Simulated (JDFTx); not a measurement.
B2W: equation of state with PBE

B2W:

```xyz
3
Lattice="3.0200 0.0000 0.0000 -1.5100 2.6154 0.0000 0.0000 0.0000 3.0500" Properties=species:S:1:pos:R:3 pbc="T T T"
W     0.0000    0.0000    0.0000
B     1.5100    0.8718    1.5250
B     0.0000    1.7436    1.5250
```

```yaml
Program: JDFTx 1.7.0 (patched build)
Task: equation of state
Functional: PBE
Potentials_or_basis: PseudoDojo-SR-PBE-0.5-standard
Cutoff: 1034 eV
Density_cutoff: 8272 eV
k_mesh: 10 × 10 × 9
Occupations: fermi-dirac, width 0.05 eV
Spin: no spin polarisation
Bands: 16
Density_cutoff_over_wavefunction_cutoff: 8
Max_SCF_steps: 100
SCF_threshold_on_the_energy: 1e-09 Ha
Solver_of_the_electrons: scf
```

The equilibrium volume is 8.83 Å³/atom (rough: see the caveat) and the bulk modulus at fixed shape and positions is 330 GPa (rough).

Energy against volume, from the lowest point:
```
volume (Å³/atom)  energy (meV/atom)
           7.548             235.30
           7.709             170.48
           7.870             117.20
           8.030              74.42
           8.191              41.18
           8.351              16.63
           8.512               0.00
```

Caveat: the minimum lies near or beyond the end of the volumes run; the cell was scaled at fixed shape and fractional positions, which overstates the stiffness of a crystal with free parameters, most of all of layers and chains. Spin-orbit coupling is left out, which matters for the levels of W.
